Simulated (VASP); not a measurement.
Ni3Sn under changes of volume

One of the cells (13.633 Å³/atom); the others are scaled copies at fixed shape and fractional positions:

```xyz
4
Lattice="0.0000 3.0098 3.0098 3.0098 0.0000 3.0098 3.0098 3.0098 0.0000" Properties=species:S:1:pos:R:3 pbc="T T T"
Sn    0.0000    0.0000    0.0000
Ni    4.5147    4.5147    4.5147
Ni    1.5049    1.5049    1.5049
Ni    3.0098    3.0098    3.0098
```

- Program: VASP 6.6.1
- Functional: PBE
- Potentials or basis: VASP PAW PBE potentials, release 64 (Sn_d, Ni)
- Cutoff: 520 eV
- k mesh: 8 × 8 × 8
- Occupations: fermi-dirac, width 0.05 eV
- Spin: collinear spin, ferromagnetic start
- Starting moments: [0.0, 1.0, 1.0, 1.0] μB

| volume (Å³/atom) | energy over the lowest point (meV/atom) | pressure (GPa) |
| --- | --- | --- |
| 12.564 | 11.85 | 7.5 |
| 12.831 | 2.81 | 3.5 |
| 13.098 | 0.00 | 0.0 |
| 13.633 | 10.34 | -5.9 |
| 13.900 | 22.29 | -8.3 |
| 14.167 | ? | ? |

Problem. What does the run at 14.167 Å³/atom give?

Solution. Energy over the lowest point 38.08 meV/atom; pressure -10.5 GPa.

Worked out: A Birch-Murnaghan fit of order 3 (a polynomial in V^(-2/3)) to the other rows has its minimum at 13.09 Å³/atom with B0 = V·E''(V) = 162 GPa and B' = 4.9. It gives 38.08 meV/atom at 14.167 Å³/atom, against the run's 38.08, and -dE/dV = -10.5 GPa, against -10.5.

Energies are extrapolated to zero smearing.

Cost: 6 timed runs behind this (PBE equation of state; inputs of 4 atoms) took 95 s to 1.9 min of wall time each (median 1.7 min), on one MPI rank of Intel Xeon Platinum 8488C (Sapphire Rapids). Launch command: `mpirun -np 1 vasp_std > vasp.out`. The hosts were shared with other jobs.
